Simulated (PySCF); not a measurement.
# SiRu in PySCF: convergence with density cutoff

Input of the first run (density cutoff 12 Ha); the others differ in this setting and in those tied to it:

The input run.py:

```python
import json
import numpy as np
from pyscf.pbc import gto, scf, dft, df

cell = gto.Cell()
cell.basis = {'Ru': 'DZVP-MOLOPT-SR-GTH-q16', 'Si': 'DZVP-MOLOPT-SR-GTH-q4'}
cell.pseudo = {'Ru': 'GTH-PBE-q16', 'Si': 'GTH-PBE-q4'}
cell.fromfile('POSCAR', format='poscar')
cell.ke_cutoff = 12  # hartree
cell.exp_to_discard = 0.02
cell.precision = 1e-08
cell.space_group_symmetry = True
cell.symmorphic = False
cell.max_memory = 2940  # MB
cell.verbose = 4
cell.build()

res = {}
kpts = cell.make_kpts([3, 3, 3], space_group_symmetry=True, time_reversal_symmetry=True)
cell.space_group_symmetry = False  # the mesh holds the operations; no search on the supercells of the integral code
mf = dft.KRKS(cell, kpts, xc='pbe')
mf = mf.multigrid_numint()
mf = mf.smearing(sigma=0.00183747, method='fermi')  # hartree
mf.conv_tol = 1e-07
mf.max_cycle = 60

mf.kernel()
res.update(converged=bool(mf.converged), e_tot=mf.e_tot, nelec=cell.nelectron, nao=cell.nao, mesh=list(map(int, cell.mesh)), a=cell.lattice_vectors().tolist(), coords=cell.atom_coords().tolist(),
           mo_energy=[np.real(x).tolist() for x in mf.mo_energy], mo_occ=[np.real(x).tolist() for x in mf.mo_occ])
res.update(e_free=mf.e_free, e_zero=mf.e_zero)
res.update(kpts=kpts.kpts_scaled_ibz.tolist(), weights=kpts.weights_ibz.tolist())
res['parts'] = {k: float(np.real(v)) for k, v in mf.scf_summary.items() if np.isscalar(v)}
json.dump(res, open('results.json', 'w'))
if not mf.converged:
    raise SystemExit('SCF not converged')

print('levels (eV)')
for i, kp in enumerate(res['kpts'][:40]):
    print('k %7.4f %7.4f %7.4f  ' % tuple(kp), ' '.join('%.3f' % (x * 27.211386) for x in res['mo_energy'][i][:15]))

mf = mf.to_khf()  # unfold to the whole mesh
kpts = mf.kpts
# Mulliken populations
dm, s = np.asarray(mf.make_rdm1()), np.asarray(mf.get_ovlp())
sites = cell.aoslice_by_atom()[:, 2:]
tot = np.einsum('kij,kji->i', dm, s).real / len(kpts)
res['mulliken'] = [cell.atom_charge(i) - tot[a0:a1].sum() for i, (a0, a1) in enumerate(sites)]
print('Mulliken charges', np.round(res['mulliken'], 5))
res['meta_lowdin'] = mf.mulliken_meta()[1].tolist()
res['done'] = True
json.dump(res, open('results.json', 'w'))
```

Contents of POSCAR:

```
SiRu
1.0
    2.9161240700      0.0000000000      0.0000000000
    0.0000000000      2.9161240700      0.0000000000
    0.0000000000      0.0000000000      2.9161240700
Ru Si
1 1
Direct
    0.0000000000      0.0000000000      0.0000000000
    0.5000000000      0.5000000000      0.5000000000
```

Potentials or basis: DZVP-MOLOPT-SR/GTH-PBE (potentials made for PBE).

The run is started by

```bash
$ OMP_NUM_THREADS=2 python -u run.py > log
```

The cell comes from a database or a generator and needn't be the stable form of this composition.

Hardware: 2 threads of Arm Neoverse V1 (shared host).

Question: The values tried are 12 Ha, 21 Ha, 29 Ha, 42 Ha, 54 Ha, 66 Ha, 83 Ha, 104 Ha, 125 Ha, loosest first. From which on does the energy stay within 1 meV/atom of the tightest run that finished?

Answer: From 54 Ha on.

| density cutoff | energy less the tightest run, at zero smearing (meV/atom) | gap on the mesh (eV) | SCF cycles | CPU time (s) | peak memory (GiB) |
| --- | --- | --- | --- | --- | --- |
| 12 Ha | -5516.09 | 1.369 | 8 | 17 | 0.27 |
| 21 Ha | -541.84 | 1.127 | 7 | 39 | 0.97 |
| 29 Ha | -146.20 | 1.071 | 8 | 42 | 0.97 |
| 42 Ha | -4.33 | 1.067 | 8 | 44 | 0.8 |
| 54 Ha | 0.22 | 1.067 | 8 | 48 | 0.8 |
| 66 Ha | 0.49 | 1.067 | 8 | 51 | 0.68 |
| 83 Ha | 0.85 | 1.067 | 8 | 56 | 0.63 |
| 104 Ha | 0.53 | 1.067 | 8 | 60 | 0.63 |
| 125 Ha | 0.00 | 1.067 | 8 | 64 | 0.62 |

Against the tightest run, the gap on the mesh stays within 0.01 eV from 29 Ha on. The tightest run that finished is the yardstick and may itself not be fully converged.

Caveat, for the tightest run too: the k mesh is coarse (spacing up to 0.72 Å⁻¹), so the values aren't converged; an odd mesh through Γ misses points on the zone boundary, where band edges often lie; the basis of atomic orbitals isn't converged, which shifts pressures, moduli and gaps.
